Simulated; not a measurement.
Ni₃Ge: trigonal deformation path

These are results of DFT PBE, scalar-relativistic, plane waves, PAW, not measurements. The runs took a 420 eV cutoff, a Γ-centred 14×14×14 mesh and Gaussian smearing (0.15 eV). No spin polarisation. A magnetic state may lie lower. Energies are free energies at this smearing, counted from the undisturbed cell; pressure is positive in compression.

The starting cell (relaxed at this level; it needn't be the usual structure):

```yaml
crystal:
  lattice:
    - [3.57792, 0.00000, 0.00000]
    - [0.00000, 3.57792, 0.00000]
    - [0.00000, 0.00000, 3.57792]
  atoms:
    - { symbol: Ni, position: [0.50000, 0.00000, 0.50000] }
    - { symbol: Ni, position: [0.00000, 0.50000, 0.50000] }
    - { symbol: Ni, position: [0.50000, 0.50000, 0.00000] }
    - { symbol: Ge, position: [0.00000, 0.00000, 0.00000] }
```

At fixed volume and fractional coordinates, lengths along (0.577, 0.577, 0.577) are scaled against those across it; ρ is that ratio over its starting value. The cell is metallic on the mesh throughout. At ρ = 0.500 the cell becomes cubic (Im-3m), and there the slope of the energy vanishes by symmetry.

```
    ρ  ΔE (meV/atom)
0.500          786.4
0.600          683.9
0.710          439.5
0.850          125.7
0.930           26.0
1.000            0.0
1.080           30.0
1.200          169.6
1.410          611.9
1.700         1498.1
2.000         2745.8
```

Problem. Predict the pressure (GPa) at each point.

Solution.
| ρ | pressure (GPa) |
| --- | --- |
| 0.500 | 31.9 |
| 0.600 | 27.8 |
| 0.710 | 18.0 |
| 0.850 | 5.3 |
| 0.930 | 1.2 |
| 1.000 | 0.0 |
| 1.080 | 1.4 |
| 1.200 | 8.4 |
| 1.410 | 31.8 |
| 1.700 | 77.7 |
| 2.000 | 135.8 |

Cost: 11 runs of about 2 core-minutes in all, on Intel Xeon 6975P-C (Granite Rapids) (shared hosts).